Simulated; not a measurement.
Crystal: WO3.

```
W O
1.0
     5.30310    0.00000    0.00000
     0.00000    5.30310    0.00000
     0.00000    0.00000    3.93480
W O
2 6
Cartesian
  0.0000 2.6515 0.2613
  2.6515 0.0000 3.6735
  0.0000 2.6515 1.9910
  2.6515 0.0000 1.9438
  1.3258 1.3258 0.0000
  3.9773 1.3258 0.0000
  3.9773 3.9773 0.0000
  1.3258 3.9773 0.0000
```

* Program: an electronic-structure code
* Task: relaxation of cell and atoms
* Functional: RPBE
* Dispersion: D4
* Potentials or basis: built-in PAW
* Cutoff: 420 eV (not typed: the program's choice for these potentials)
* k mesh: 5 × 5 × 7
* Occupations: fermi-dirac, width 0.05 eV
* Spin: no spin polarisation

At the start: volume 13.83 Å³/atom.

Q: Where does the relaxation end?

A: It ends after 9 steps and the volume is 14.17 Å³/atom (+2.5 %); space group P4/nmm (No. 129, to 0.05 Å).

The path:
| step | energy change (eV) | largest force (eV/Å) | volume (Å³) |
| --- | --- | --- | --- |
| 1 | 0.0000 | 1.0302 | 110.66 |
| 2 | -0.0464 | 0.0059 | 113.21 |
| 3 | -0.0474 | 0.0381 | 113.10 |
| 4 | -0.0476 | 0.0448 | 113.09 |
| 5 | -0.0474 | 0.0587 | 113.15 |
| 6 | -0.0474 | 0.0049 | 113.21 |
| 7 | -0.0583 | 0.0047 | 113.21 |
| 8 | -0.0579 | 0.0017 | 113.38 |
| 9 | -0.0585 | 0.0018 | 113.38 |

Final structure:
```
W O
1.0
     5.32435    0.00000    0.00000
     0.00000    5.32435    0.00000
     0.00000    0.00000    3.99957
W O
2 6
Cartesian
  0.0000 2.6622 0.2859
  2.6622 0.0000 3.7136
  0.0000 2.6622 2.0355
  2.6622 0.0000 1.9641
  1.3311 1.3311 0.0000
  3.9933 1.3311 0.0000
  3.9933 3.9933 0.0000
  1.3311 3.9933 0.0000
```

Caveat: the plane-wave basis is chosen anew once the cell has moved, so the energies of steps on either side of that aren't comparable; the pressure holds a Pulay correction of +0.6 GPa for the finite cutoff; the PAW data sets come from PBE, with cores solved anew for the run's functional, which leaves a small shift of forces and pressure.

Timing: a run of the RPBE+D4 cell relaxation behind this (8 atoms in its input) took 20 s of wall time on 4 threads of Arm Neoverse V1, with a peak memory of 0.48 GiB. Launch command: `dft run input.yaml --threads 4 --pin off --max-ram 11264MiB --backend cpu --events-out ev --progress --plain --runs-dir out`. The host was shared, and the program was a development build.
